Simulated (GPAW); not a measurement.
GaAs: single point with TB-mBJ

The system is GaAs.

```xyz
4
Lattice="3.9936 0.0000 0.0000 -1.9968 3.4586 0.0000 0.0000 0.0000 6.5861" Properties=species:S:1:pos:R:3 pbc="T T T"
As    1.9968    1.1529    5.7564
As    0.0000    2.3057    2.4633
Ga    1.9968    1.1529    3.2929
Ga    0.0000    2.3057    6.5860
```

Measurements of this composition are mostly on another form, of space group No. 216.

```
Program             : GPAW 26.7.0
Task                : single point
Functional          : TB-mBJ
Potentials or basis : GPAW PAW data sets for LDA (gpaw-data 1.2.1)
Cutoff              : 600 eV
Basis               : pw
k mesh              : 6 × 6 × 4
Occupations         : fermi-dirac, width 0.05 eV
Spin                : no spin polarisation
```

The band gap on the k mesh is 1.54 eV, direct.

Levels at points of the mesh, in eV from the valence-band top:
```csv
k point,band 6,band 7,band 8,band 9,band 10,band 11
"(0.00, 0.00, 0.00)",-0.17,0.00,0.00,1.54,1.62,4.00
"(0.00, 0.00, 0.50)",-0.66,-0.66,-0.66,2.27,2.27,4.77
"(0.50, 0.50, 0.00)",-2.55,-2.21,-1.14,1.98,3.04,4.29
"(0.50, 0.50, 0.50)",-2.04,-1.96,-1.96,2.01,2.01,3.45
```

Run time: 71 s on 1 thread of Arm Neoverse V2, with other jobs on the host, peak memory 0.27 GiB.

Caveat: a model potential gives levels but no total energy. A k mesh can miss the band edges.
